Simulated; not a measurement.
**Y3SbO7 — ¹²³Sb nuclear quadrupole resonance**

Cell: a computed structure from the Materials Project (it need not be an observed phase).

Space group Cmcm (No. 63); a = 7.4196, b = 10.4971, c = 7.4575 Å.

```csv
site,Wyckoff,site symmetry,x,y,z
Y1,4b,2/m..,0.5000,0.0000,0.0000
Y3,8g,..m,0.7343,0.7345,0.7500
Sb,4a,2/m..,0.0000,0.0000,0.0000
O9,4c,m2m,0.5000,0.8626,0.7500
O11,4c,m2m,0.5000,0.1300,0.7500
O13,4c,m2m,0.5000,0.5680,0.7500
O15,16h,1,0.1962,0.1244,0.0300
```

One atom of each set is listed; the run and its k-mesh use a cell of 22 atoms with edges of 6.43, 6.43, 7.46 Å.

All values are calculated (DFT, LDA, plane waves and PAW, scalar-relativistic, 420 eV cutoff, Γ-centred 4×4×3 k-points, Fermi–Dirac smearing 0.02 eV), not measured.

¹²³Sb: I = 7/2, Q = -692.0 mb (year-2017 value). Static lattice, zero field.

Task: The simulated lines lie at 20.1, 29.2, 45.3 MHz. What are |C_Q|, η and |V_zz| at Sb?

Result: For I = 7/2 and η = 0 the lines are |C_Q|/14 times 1, 2 and 3; η shifts the lowest up most. Here |C_Q| = 214 MHz, η = 0.32 and |V_zz| = 12.76 × 10²¹ V/m². The calculation gives V_zz positive; the lines don't show the sign. The site has 6 O at 1.97–2.00 Å.

At this cell the LDA pressure is -6 GPa, so with LDA the cell would shrink if it were relaxed. The largest force is 0.3 eV/Å, so the atoms aren't at the calculated equilibrium and relaxing them would move these values. Without spin–orbit coupling (the program notes it for Sb) the gradients can shift by some per cent, and by up to a factor of two, as the program warns.

The run behind this (22 atoms in its input) needed 30 s (wall time) on one thread of AMD EPYC 9R14 (Zen 4). Command: `dft run input.yaml --threads 1 --pin off --max-ram 2560MiB --backend cpu --events-out ev --progress --plain --runs-dir out`. The host was shared, so the time is rough. The program was a development build.
